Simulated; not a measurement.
The system is LaP.

```
CELL_PARAMETERS angstrom
0.00000 3.01250 3.01250
3.01250 0.00000 3.01250
3.01250 3.01250 0.00000
ATOMIC_POSITIONS crystal
La 0.00000 0.00000 0.00000
P 0.50000 0.50000 0.50000
```

Base run:

* Program: an electronic-structure code
* Functional: r2SCAN0
* Potentials or basis: built-in PAW
* Cutoff: 500 eV (not typed: the program's choice for these potentials)
* k mesh: 5 × 5 × 5
* Occupations: fermi-dirac, width 0.05 eV
* Spin: no spin polarisation

Its results: band gap on the k mesh 1.01 eV, indirect (least direct gap 1.44 eV); pressure 1.9 GPa.

Question: After a change of settings the same cell gave: band gap on the k mesh 0.83 eV, indirect (least direct gap 1.25 eV); pressure 1.2 GPa. Which change was it?
A. functional from r2SCAN0 to LDA; cutoff from 500 eV (not typed: the program's choice for these potentials) to 420 eV (not typed: the program's choice for these potentials)
B. functional from r2SCAN0 to r2SCAN
C. functional from r2SCAN0 to PBE0; cutoff from 500 eV (not typed: the program's choice for these potentials) to 420 eV (not typed: the program's choice for these potentials)
D. functional from r2SCAN0 to PBEsol; cutoff from 500 eV (not typed: the program's choice for these potentials) to 420 eV (not typed: the program's choice for these potentials)

Answer: C.

Caveats: the magnetic or orbital state may not be the lowest; odd divisions of the mesh miss points on the zone boundary, where band edges often lie, so the gap on the mesh can be too wide; spin-orbit coupling is left out, which moves the levels of the heavy elements; the PAW data sets come from PBE, with cores solved anew for the run's functional, which leaves a small shift of forces and pressure; the thresholds are loose for stress.

Runs at the PBE level aren't shown here.

Cost: 6 timed runs behind this (inputs of 2 atoms) took 1.4 s to 3.5 min of wall time each (median 13 s), on 2 threads of Arm Neoverse V1. For example: PBEsol band structure, 1.4 s; LDA band structure, 2 s; r2SCAN band structure, 3.4 s; PBE0 single point, 22 s; r2SCAN0 single point, 28 s. Launch command: `dft run input.yaml --threads 2 --pin off --max-ram 5632MiB --backend cpu --events-out ev --progress --plain --runs-dir out`. The times give a sense of scale, and aren't a controlled comparison. The hosts were shared, and the program was a development build.
